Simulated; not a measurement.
The system is NbRh.

```
CELL_PARAMETERS angstrom
2.84200 0.00000 0.00000
0.00000 2.84200 0.00000
0.00000 0.00000 3.80900
ATOMIC_POSITIONS crystal
Rh 0.50000 0.50000 0.50000
Nb 0.00000 0.00000 0.00000
```

- Program: an electronic-structure code
- Task: relaxation of cell and atoms
- Functional: revPBE
- Potentials or basis: built-in PAW
- Cutoff: 420 eV (not typed: the program's choice for these potentials)
- k mesh: 9 × 9 × 7
- Occupations: fermi-dirac, width 0.05 eV
- Spin: no spin polarisation

At the start: volume 15.38 Å³/atom.

How do energy, volume and symmetry change on relaxing?

It ends after 4 steps and the volume is 16.04 Å³/atom (+4.3 %); space group P4/mmm (No. 123, to 0.05 Å).

Step by step:
```
step  energy change (eV)  largest force (eV/Å)  volume (Å³)
   1              0.0000                0.0000        30.77
   2             -0.0415                0.0000        32.13
   3             -0.0416                0.0000        32.08
   4             -0.0422                0.0000        32.08
```

Final structure:
```
CELL_PARAMETERS angstrom
2.86889 0.00000 0.00000
0.00000 2.86889 0.00000
0.00000 0.00000 3.89736
ATOMIC_POSITIONS crystal
Rh 0.50000 0.50000 0.50000
Nb 0.00000 0.00000 0.00000
```

Caveat: the plane-wave basis is chosen anew once the cell has moved, so the energies of steps on either side of that aren't comparable; the PAW data sets come from PBE, with cores solved anew for the run's functional, which leaves a small shift of forces and pressure.

Cost: the revPBE cell relaxation behind this (2 atoms in its input) needed 5.7 s of wall time on 2 threads of Arm Neoverse V2, with a peak memory of 0.33 GiB. The command was `dft run input.yaml --threads 2 --pin off --max-ram 5632MiB --backend cpu --events-out ev --progress --plain --runs-dir out`. The host was shared, so the time is rough. The program was a development build.
